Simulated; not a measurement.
# BaSn3Pd: what symmetry allows forces and stress to be

```xyz
5
Lattice="-2.4644 2.4644 5.4569 2.4644 -2.4644 5.4569 2.4644 2.4644 -5.4569" Properties=species:S:1:pos:R:3 pbc="T T T"
Ba    0.0000    0.0000   10.9204
Sn    2.4644    0.0000    2.6765
Sn    0.0000    0.0000    4.4804
Sn    0.0000    2.4644    2.6765
Pd    0.0000    0.0000    7.2074
```

The calculation used DFT PBE, scalar-relativistic, plane waves, PAW.

Settings: cutoff 420 eV, Γ-centred mesh 10×10×10 on the computed 5-atom cell, Gaussian smearing of 0.10 eV; no spin polarisation.

This distorted cell has space group I4mm, with 8 operations.

**Question.** Without a calculation: in which directions can each atom feel a force?

**Answer.** A force must be left unchanged by every operation that keeps its atom in place, so it lies in the space that those operations leave fixed. Atoms that the group maps onto each other feel forces of one size.
| atom | site symmetry | operations at the site | equivalent to atom | allowed force (Cartesian) |
| --- | --- | --- | --- | --- |
| Ba1 | 4mm | 8 | 1 | along (0.00, 0.00, 1.00) |
| Sn2 | 2mm. | 4 | 2 | along (0.00, 0.00, 1.00) |
| Sn3 | 4mm | 8 | 3 | along (0.00, 0.00, 1.00) |
| Sn4 | 2mm. | 4 | 2 | along (0.00, 0.00, 1.00) |
| Pd5 | 4mm | 8 | 5 | along (0.00, 0.00, 1.00) |

That leaves 4 independent force components of 15, tied by 1 condition that the forces sum to zero, so 3 remain. A relaxation in this cell that keeps the symmetry moves the atoms in these directions alone.

**Question.** And the stress tensor?

**Answer.** It must be invariant under the point group, which leaves 2 independent components: yz, xz, xy vanish; xx = yy.

**Question.** Do the computed values obey this?

**Answer.** Yes. Forces (eV/Å):
```
Ba1  0.000  0.000 -0.170
Sn2  0.000  0.000  0.423
Sn3  0.000  0.000  0.267
Sn4  0.000  0.000  0.423
Pd5  0.000  0.000 -0.944
```

Stress (GPa, compression positive, xx yy zz yz xz xy): 4.05 4.05 3.12 0.00 0.00 0.00. The program imposes the same operations on density, forces and stress, so this confirms the analysis and is no independent test of the calculation.

The PBE single point behind this (5 atoms in its input) took 58 s of wall time on one thread (processor not recorded). The program was a development build.
